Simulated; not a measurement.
# From the elastic tensor of TiAl₃ at 22 GPa (stress–strain coefficients) to moduli and sound speeds

Theory: DFT PBE, scalar-relativistic, plane waves, PAW. Settings: 420 eV plane-wave cutoff, Γ-centred 16×16×16 mesh, Fermi-Dirac smearing of 0.15 eV. No spin polarisation.

It takes space group I4/mmm (No. 139, tetragonal). The conventional cell has a = 3.663 Å, b = 3.663 Å, c = 8.158 Å, α = 90.00°, β = 90.00°, γ = 90.00°. Ti (site symmetry 4/mmm) is surrounded by 12 Al at 2.59 to 2.74 Å. Around Al (site symmetry 4/mmm) lie 4 Ti at 2.59 Å and 8 Al at 2.74 Å. Around Al (site symmetry -4m2) lie 8 Al at 2.59 to 2.74 Å and 4 Ti at 2.74 Å.

In a metal, frequencies and elastic constants depend on the k mesh and the smearing, soft modes and shear constants most. Other phases may be more stable at this pressure.

Relaxed-ion constants (GPa, on the Cartesian axes of the calculation):
```
298.7 160.4 104.7   0.0   0.0   0.0
160.4 298.7 104.7   0.0   0.0   0.0
104.7 104.7 346.4   0.0   0.0   0.0
  0.0   0.0   0.0 145.3   0.0   0.0
  0.0   0.0   0.0   0.0 145.3   0.0
  0.0   0.0   0.0   0.0   0.0 197.7
```

Density 3.908 g/cm³; 4 atoms in 54.74 Å³.

The values that follow are for a polycrystal of randomly turned grains, by Hill's mean where one number stands.

With S = C⁻¹: B_V = (C11+C22+C33+2(C12+C13+C23))/9, G_V = (C11+C22+C33−C12−C13−C23+3(C44+C55+C66))/15, 1/B_R = S11+S22+S33+2(S12+S13+S23), 15/G_R = 4(S11+S22+S33−S12−S13−S23)+3(S44+S55+S66); Hill is their mean. Then v_l = √((B+4G/3)/ρ), v_t = √(G/ρ), v_m = [(2/v_t³+1/v_l³)/3]^(−1/3) and Θ = (ħ/k_B)·v_m·(6π²n/V)^(1/3) for n atoms in the volume V; E = 9BG/(3B+G), ν = (3B−2G)/(2(3B+G)) and A^U = 5G_V/G_R + B_V/B_R − 6.

| Quantity | Value |
| --- | --- |
| Bulk modulus, Voigt / Reuss / Hill | 187.0 / 187.0 / 187.0 GPa |
| Shear modulus, Voigt / Reuss / Hill | 135.9 / 120.6 / 128.3 GPa |
| Young's modulus | 313 GPa |
| Poisson ratio | 0.221 |
| Pugh ratio B/G | 1.46 |
| Universal anisotropy index | 0.64 |
| Longitudinal and transverse sound speeds | 9572 and 5729 m/s |
| Debye temperature from the mean sound speed | 789 K |

Cost: 1 run of about 8.3 core-minutes, on Intel Xeon Platinum 8488C (Sapphire Rapids) (shared hosts).

The crystal resists compression almost equally in all directions but shears very unevenly. C33 exceeds C11, yet the weaker coupling C13 offsets this, so the Voigt and Reuss bulk moduli coincide. The anisotropy lies mainly in the basal plane, where C66 is far larger than (C11−C12)/2. The geometry explains this: the short Ti–Al contacts of 2.59 Å run along the basal diagonals, so the C66 shear stretches and compresses them directly, while the other shear mostly rotates them at nearly constant length. C12 also lies below C66, and C13 below C44, the reverse of what central forces would give under compression. This suggests directional bonding, probably from Ti d–Al p hybridisation, and fits the low Poisson ratio.

The constants meet the elastic stability conditions for small homogeneous strains at this pressure, which doesn't exclude phonon instabilities at finite wavevector. The low B/G ratio is in line with the known brittleness of the compound, but fracture and plasticity depend on dislocation mobility and available slip systems, which elastic moduli alone don't determine.
